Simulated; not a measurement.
## SnS: do energies and stresses tell the same story?

All numbers below come from DFT PBE+D3(BJ), scalar-relativistic, plane waves, PAW.

Cutoff 420 eV; k points 10×10×10 on the computed 4-atom cell (Γ-centred); Gaussian smearing, width 0.02 eV; no spin polarisation.

Relaxed cell: Cmcm, a = 4.055 Å, b = 11.345 Å, c = 4.061 Å, α = 90.00°, β = 90.00°, γ = 90.00°, 4 atoms in the primitive cell. This form isn't the usual stable structure of the compound, though it has been observed.

Energies at zero smearing and pressures from the stress tensor, at volumes with shape and atoms relaxed:
| V (Å³/atom) | E − E(first) (meV/atom) | P (GPa) |
| --- | --- | --- |
| 20.552 | 0.00 | 7.89 |
| 21.253 | -28.60 | 5.26 |
| 21.954 | -46.80 | 3.13 |
| 22.654 | -56.54 | 1.39 |
| 23.355 | -59.47 | 0.01 |
| 24.056 | -57.01 | -1.07 |
| 24.756 | -50.50 | -1.87 |
| 25.690 | -37.60 | -2.50 |

**Question.** Check P = −dE/dV between neighbouring volumes, and get the bulk modulus from the pressures alone.

**Answer.** With 1 eV/Å³ = 160.2 GPa:
```csv
middle V (Å³/atom),−ΔE/ΔV (GPa),mean P (GPa)
20.903,6.539,6.578
21.603,4.164,4.195
22.304,2.227,2.259
23.005,0.670,0.700
23.705,-0.563,-0.529
24.406,-1.488,-1.466
25.223,-2.213,-2.185
```

The two differ by 0.04 GPa at most. The mean of two end pressures misses the average over a step by about ΔV² P″/12, up to 0.04 GPa here; with that taken off 0.01 GPa remains. Around V = 23.355 Å³/atom, the two neighbours give B = −V ΔP/ΔV = 23.355 × 2.46 / 1.401 = 41.0 GPa, against B0 = 39.5 GPa from the Birch–Murnaghan fit of the energies.

Wall time of the runs with 4 atoms in the input, where recorded: PBE+D3(BJ) cell relaxation, 61 s; PBE+D3(BJ) single point, 2.1 min; PBE+D3(BJ) fixed-volume relaxation (7 runs), 1.8 to 2.7 min each. They ran on one thread of Arm Neoverse V1. Launch command: `dft run input.yaml --threads 1 --pin off --max-ram 2560MiB --backend cpu --events-out ev --progress --plain --runs-dir out`. Each time covers all that its run computed. The hosts were shared, and the program was a development build.
